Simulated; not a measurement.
# BiCl3, one structure, two calculations

Cell: a COD entry, taken as it stands.

```yaml
crystal:
  lattice:
    - [7.67000, 0.00000, 0.00000]
    - [0.00000, 6.28000, 0.00000]
    - [0.00000, 0.00000, 9.16000]
  atoms:
    - { symbol: Bi, position: [0.95340, 0.97720, 0.25000] }
    - { symbol: Bi, position: [0.45340, 0.52280, 0.25000] }
    - { symbol: Bi, position: [0.54660, 0.47720, 0.75000] }
    - { symbol: Bi, position: [0.04660, 0.02280, 0.75000] }
    - { symbol: Cl, position: [0.05640, 0.34890, 0.25170] }
    - { symbol: Cl, position: [0.55640, 0.15110, 0.25170] }
    - { symbol: Cl, position: [0.44360, 0.84890, 0.75170] }
    - { symbol: Cl, position: [0.94360, 0.65110, 0.75170] }
    - { symbol: Cl, position: [0.17470, 0.85460, 0.06490] }
    - { symbol: Cl, position: [0.67470, 0.64540, 0.06490] }
    - { symbol: Cl, position: [0.32530, 0.35460, 0.56490] }
    - { symbol: Cl, position: [0.82530, 0.14540, 0.56490] }
    - { symbol: Cl, position: [0.17660, 0.85450, 0.43480] }
    - { symbol: Cl, position: [0.67660, 0.64550, 0.43480] }
    - { symbol: Cl, position: [0.32340, 0.35450, 0.93480] }
    - { symbol: Cl, position: [0.82340, 0.14550, 0.93480] }
```

Atom numbers follow the list; atoms alike are taken as one site, whose name carries the number of the first.

First run. Level of theory: DFT, PBE, plane waves and PAW, scalar-relativistic, 420 eV cutoff, Γ-centred 4×5×3 k-points, Fermi–Dirac smearing 0.01 eV.

```
site  atom  V_zz (10²¹ V/m²)     η
  Bi     1             -25.4  0.62
 Cl5     5             18.38  0.23
 Cl9     9             14.87  0.56
Cl13    13             14.85  0.57
```

Second run. The same atoms and settings, except that the functional is r2SCAN and the cutoff is 500 eV.

Problem. What does the second run give?

Solution. 

| site | atom | V_zz | η | change of V_zz |
| --- | --- | --- | --- | --- |
| Bi | 1 | -27.9 | 0.60 | -2.45 |
| Cl5 | 5 | 17.96 | 0.23 | -0.42 |
| Cl9 | 9 | 14.56 | 0.51 | -0.31 |
| Cl13 | 13 | 14.56 | 0.52 | -0.29 |

The largest change of V_zz is on Bi, from -25.4 to -27.9. In per cent, |V_zz| changes by +10 on Bi, -2 on Cl (all sites that start above 0.5).

Spin–orbit coupling is left out, which by the program's warning shifts gradients at and beside Bi by some per cent, and by up to a factor of two.
For the first run: The largest force is 0.7 eV/Å, so the atoms aren't at the calculated equilibrium and relaxing them would move these values.
For the second run: The largest force is 0.5 eV/Å, so the atoms aren't at the calculated equilibrium and relaxing them would move these values.

Timing: of two timed runs behind this (inputs of 16 atoms), the shorter took 47 s of wall time and the longer 90 s, on 4 threads of Arm Neoverse N1. Launch command: `dft run input.yaml --threads 4 --pin off --max-ram 8192MiB --backend cpu --events-out ev --progress --plain --runs-dir out`. The hosts were shared with other jobs. The program was a development build.
